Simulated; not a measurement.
The cell is an 18-atom cell of K2SnBr6 (P2_1/c) from a materials database; cell and atoms were relaxed with r2SCAN. It is monoclinic, P2_1/c (No. 14); conventional cell a = 7.448 Å, b = 7.726 Å, c = 12.858 Å, β = 124.9°, 33.72 Å³ an atom. K is surrounded by 8 Br at 3.34–3.61 Å; Sn is surrounded by 6 Br at 2.62–2.64 Å; Br is surrounded by 1 Sn at 2.62 Å and 2 K at 3.36–3.38 Å; Br is surrounded by 1 Sn at 2.64 Å and 3 K at 3.43–3.58 Å; Br is surrounded by 1 Sn at 2.63 Å and 3 K at 3.34–3.61 Å.

```yaml
crystal:
  lattice:
    - [7.44764, 0.00000, 0.00345]
    - [0.00000, 7.72562, 0.00000]
    - [-7.35461, 0.00000, 10.54656]
  atoms:
    - { symbol: K, position: [0.27076, 0.43153, 0.25081] }
    - { symbol: K, position: [0.27076, 0.06847, 0.75081] }
    - { symbol: K, position: [0.72924, 0.93153, 0.24919] }
    - { symbol: K, position: [0.72924, 0.56847, 0.74919] }
    - { symbol: Sn, position: [0.00000, 0.00000, 0.00000] }
    - { symbol: Sn, position: [0.00000, 0.50000, 0.50000] }
    - { symbol: Br, position: [0.82858, 0.50582, 0.25647] }
    - { symbol: Br, position: [0.77505, 0.21749, 0.46770] }
    - { symbol: Br, position: [0.17142, 0.00582, 0.24353] }
    - { symbol: Br, position: [0.77505, 0.28251, 0.96770] }
    - { symbol: Br, position: [0.22495, 0.78251, 0.53230] }
    - { symbol: Br, position: [0.17142, 0.49418, 0.74353] }
    - { symbol: Br, position: [0.32458, 0.30732, 0.53835] }
    - { symbol: Br, position: [0.32458, 0.19268, 0.03835] }
    - { symbol: Br, position: [0.82858, 0.99418, 0.75647] }
    - { symbol: Br, position: [0.67542, 0.69268, 0.46165] }
    - { symbol: Br, position: [0.22495, 0.71749, 0.03230] }
    - { symbol: Br, position: [0.67542, 0.80732, 0.96165] }
```

4 runs of a PAW code on this cell differ in the functional (and in the settings that go with it). Levels are in eV from each run's valence top; v1 is the last filled band, c1 the first empty one.

Run A, mean stress +0.1 GPa (compression positive):

| point | v4 | v3 | v2 | v1 | c1 | c2 |
| --- | --- | --- | --- | --- | --- | --- |
| Γ | -0.18 | -0.11 | -0.08 | 0.00 | 3.62 | 4.46 |
| Z | -0.24 | -0.24 | -0.09 | -0.09 | 4.23 | 4.23 |
| D | -0.16 | -0.16 | -0.03 | -0.03 | 4.25 | 4.25 |

Run B, mean stress +0.1 GPa (compression positive):

| point | v4 | v3 | v2 | v1 | c1 | c2 |
| --- | --- | --- | --- | --- | --- | --- |
| Γ | -0.18 | -0.11 | -0.07 | 0.00 | 2.90 | 3.71 |
| Z | -0.24 | -0.24 | -0.09 | -0.09 | 3.49 | 3.49 |
| D | -0.16 | -0.16 | -0.03 | -0.03 | 3.51 | 3.51 |

Run C, mean stress +1.1 GPa (compression positive):

| point | v4 | v3 | v2 | v1 | c1 | c2 |
| --- | --- | --- | --- | --- | --- | --- |
| Γ | -0.20 | -0.11 | -0.07 | 0.00 | 1.84 | 2.59 |
| Z | -0.22 | -0.22 | -0.09 | -0.09 | 2.39 | 2.39 |
| D | -0.18 | -0.18 | -0.04 | -0.04 | 2.40 | 2.40 |

Run D, mean stress 0.0 GPa (compression positive):

| point | v4 | v3 | v2 | v1 | c1 | c2 |
| --- | --- | --- | --- | --- | --- | --- |
| Γ | -0.19 | -0.11 | -0.07 | 0.00 | 2.22 | 2.96 |
| Z | -0.23 | -0.23 | -0.09 | -0.09 | 2.76 | 2.76 |
| D | -0.18 | -0.18 | -0.04 | -0.04 | 2.77 | 2.77 |

Problem. Match the runs to PBE, r2SCAN, HSE06, PBE0.

Solution. A is PBE0, B is HSE06, C is PBE, D is r2SCAN. In order of the gap: PBE 1.84, r2SCAN 2.22, HSE06 2.90, PBE0 3.62 eV.

No spin polarisation and no zero-point or thermal motion.

Spin-orbit coupling is left out, which matters wherever the heavy atoms make up the band edges.

The stress of a hybrid is loosely converged in these runs.

The meshes of the hybrids are coarse, so their gaps aren't converged to the digits shown.

Wall-clock times with 18 atoms in the input: PBE relaxation, 11 s; r2SCAN single point, 37 s; PBE band structure, 38 s; r2SCAN relaxation, 42 s; HSE06 single point, 2.2 min; PBE0 single point, 2.3 min. They ran on one NVIDIA H100 GPU, with 4 threads of AMD EPYC 7R13 (Zen 3). The times give a sense of scale, and aren't a controlled comparison. The hosts were shared, and the program was a development build.
